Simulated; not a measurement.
# Sr₂IN: pressure against volume

Sr₂IN, R-3m, a = 4.016 Å, c = 23.240 Å. The structure is a COD entry; whether it is the stable form wasn't checked. The program: r2SCAN, PAW, 500 eV, Γ-centred 9×9×9 mesh on 4 atoms, Gaussian smearing 0.02 eV; no spin polarisation. Shape and atoms are relaxed at each volume; pressure is positive in compression.

```tsv
V (Å³/atom)	P (GPa)
25.423	3.27
26.234	1.51
27.045	0.00
27.857	-1.27
28.668	?
```

**Question.** Take V0 = 27.045 Å³/atom, fit the third-order Birch–Murnaghan form to the other rows, and predict the missing pressure.

**Answer.** With the Eulerian strain f = ½[(V0/V)^(2/3) − 1] and y = P/[3f(1 + 2f)^(5/2)], the form is the line y = B0 + 1.5 B0 (B0′ − 4) f. Rows (f, y): 0.02105, 46.7; 0.01025, 46.7; -0.00976, 45.6. Means f = 0.007180, y = 46.333; Σ(Δf)² = 0.0004888, ΣΔfΔy = 0.01863; the slope is their ratio. y = 46.06 + 38.12 f GPa, so B0 = 46.1 GPa and B0′ = 4 + 2 × (38.12)/(3 × 46.06) = 4.55. At V = 28.668, f = -0.01905, y = 45.33 and P = -2.35 GPa. The run gave -2.35 GPa, the same to the digits shown. The form still works here, 33 % of the fitted range beyond its end.

Wall-clock times with 4 atoms in the input, where recorded: r2SCAN cell relaxation, 2.4 min; r2SCAN fixed-volume relaxation (4 runs), 2.3 to 2.8 min each. They ran on one thread of Intel Xeon Platinum 8259CL (Skylake/Cascade Lake). This isn't a like-for-like benchmark. The hosts were shared with other jobs. The program was a development build.
